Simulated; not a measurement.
**CaPb3: one input, then a changed one**

The cell is COD entry 5910096, as deposited and not checked against the literature; nothing was relaxed. It is an old determination, and later ones may differ.

First run: DFT, PBE, all-electron PAW with datasets made for the crystal, scalar-relativistic.

Command: `dft run input.yaml --threads 1 --pin off --max-ram 4096MiB --backend cpu --events-out ev --progress --plain --runs-dir out` The run took 27 s on 1 thread of Arm Neoverse V2, on a shared host, peak memory 0.56 GiB.

```yaml
crystal:
  lattice:
    - [4.891, 0.0, 0.0]
    - [0.0, 4.891, 0.0]
    - [0.0, 0.0, 4.891]
  atoms:
    - { symbol: Ca, position: [0.0, 0.0, 0.0] }
    - { symbol: Pb, position: [0.0, 0.5, 0.5] }
    - { symbol: Pb, position: [0.5, 0.0, 0.5] }
    - { symbol: Pb, position: [0.5, 0.5, 0.0] }
kpoints:
  mp_grid: { grid: [7, 7, 7] }
  band_path:
    path:
      - [0.0, 0.0, 0.0]
      - [0.0, 0.5, 0.0]
      - [0.5, 0.5, 0.0]
      - [0.0, 0.0, 0.0]
      - [0.5, 0.5, 0.5]
      - [0.0, 0.5, 0.0]
      - [0.5, 0.5, 0.5]
      - [0.5, 0.5, 0.0]
    npoints: 8
scf:
  occupations: { method: fermi_dirac, width: 0.03 }
hamiltonian:
  xc: pbe
  pseudopotentials: { kind: all_electron, datasets: crystal }
output:
  forces: true
  stress: true
  eigenvalues: true
  efg: { contact_densities: true }
```

Result: converged; pressure 1.93 GPa; no gap on the k mesh; 8 SCF iterations.

No spin–orbit coupling, which matters for the heavy atoms here.

The input is then changed:

```diff
@@ -27,4 +27,5 @@
   xc: pbe
   pseudopotentials: { kind: all_electron, datasets: crystal }
+  dispersion: d3bjatm
 output:
   forces: true
```

(1) What does the second run give?

Answers

(1) It converged; pressure -0.04 GPa; no gap on the k mesh; 8 SCF iterations.
